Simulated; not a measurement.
A single-point calculation of YN (P6_3/mmc) from a database of computed structures with the program, at the level LC-ωPBE. The geometry is the r2SCAN minimum.

input.yaml:
```yaml
crystal:
  lattice:
    - [4.0190018205, 0.0, 0.0]
    - [-2.0095009103, 3.4805576744, 0.0]
    - [0.0, 0.0, 4.9039910622]
  atoms:
    - { symbol: "Y", position: [0.3333333333, 0.6666666667, 0.75] }
    - { symbol: "Y", position: [0.6666666667, 0.3333333333, 0.25] }
    - { symbol: "N", position: [0.3333333333, 0.6666666667, 0.25] }
    - { symbol: "N", position: [0.6666666667, 0.3333333333, 0.75] }
kpoints:
  mp_grid: { grid: [6, 6, 4] }
hamiltonian:
  xc: lc_wpbe
scf:
  occupations: { method: fixed }
  n_extra_bands: 5
output:
  forces: true
  stress: true
  eigenvalues: true
```

Run as `dft run input.yaml --threads 2 --pin off --max-ram 2211MiB --backend cpu --events-out ev --progress --plain --runs-dir out`.

Question: What wall time did it need on 2 threads of Arm Neoverse V1, on a shared host, load about 0.4 per core, and how much host memory at the peak?

Answer: About 42 s, with a peak of 1.8 GiB.

Question: Predict the output.

Answer: What the program printed (shortened):
```
Pseudopotential: Y, paw, valence charge 11, recommended cutoff 420 eV (normal)
Pseudopotential: N, paw, valence charge 5, recommended cutoff 420 eV (normal)
Functional definition: LC-wPBE
Crystal: 4 atoms, lattice volume = 68.599 Å³
Basis set: ecut = 420 eV, 1373 PW (Γ)
Bands: 21, of which v1, the nominal top of the filled ones, is band 16 counted from 1 (15 counted from 0)
Symmetry: 24 space group operations
Space group: P63/mmc (ITA 194)
k-points: 21 of 144
[warm-up without exact exchange]
SCF 1 stopped early in 4 iterations: F = -8471.806463 eV  dr2 = 9.52e-7
[exact exchange on]
Exchange kernel: α = 0.0000 at short range, 1.0000 at long range (ω = 0.7559 Å⁻¹), several ranges, Wigner–Seitz truncation, v(0) = 15749.7093 eV·Å³, q-mesh 6×6×4
SCF 2 stopped early in 7 iterations: F = -8473.333456 eV  dr2 = 1.85e-4
hybrid outer 1: dexx = +2.851e-1 eV, tail = 4.48e-4 eV
SCF 3 converged in 6 iterations: F = -8473.334570 eV  dr2 = 3.50e-10
hybrid outer 2: dexx = +9.109e-6 eV, tail = 1.18e-7 eV, Δε = 1.55e-2 eV
SCF 4 converged in 2 iterations: F = -8473.334572 eV  dr2 = 2.61e-10
hybrid outer 3: dexx = +4.645e-9 eV, tail = 9.62e-10 eV, Δε = 9.37e-5 eV, ΔF = 1.85e-16 eV/Å
Free energy (F): -8473.334572 eV
Fermi energy:    6.527032 eV
--- Stress (GPa, compression-positive) ---
       -1.442509       0.000000       0.000000
        0.000000      -1.442509       0.000000
        0.000000       0.000000      -2.186347
  P = ⅓ Tr σ = -1.6905 GPa (-16.905 kbar)
--- Band table (eV; the first three rows and the last of 21) ---
  k-point 0: bands = […, 3.7153, 3.7153, 3.8458, 3.8458, 4.4035, 6.5270, 13.9929, 16.0254, 16.0254, 18.0673, …]
  k-point 1: bands = […, 3.5710, 3.5710, 3.6682, 3.6791, 3.6791, 4.8091, 14.5279, 16.9780, 16.9780, 17.7035, …]
  k-point 2: bands = […, 3.2000, 3.2000, 3.4781, 3.4781, 3.4781, 3.4781, 15.7997, 15.7997, 19.0362, 19.0362, …]
  k-point 20: bands = […, 2.4217, 2.4217, 4.4328, 4.4328, 4.5214, 4.5214, 14.8612, 14.8612, 18.1340, 18.1340, …]
```
Iteration counts and the last digits belong to this one run.

The rows of the band table are 0: (0, 0, 0) = Γ, 1: (0, 0, 1/4), 2: (0, 0, -1/2) = A, 20: (1/3, 1/3, -1/2) = H.

LC-ωPBE gives an indirect gap of 6.46 eV, from Γ to K; the least direct gap is 6.88 eV at K. The mean pressure at these positions is -1.7 GPa, compression counted positive. The stress of a hybrid is loosely converged here.

No spin polarisation and no zero-point or thermal motion.

The meshes of the hybrids are coarse, so their gaps aren't converged to the digits shown.
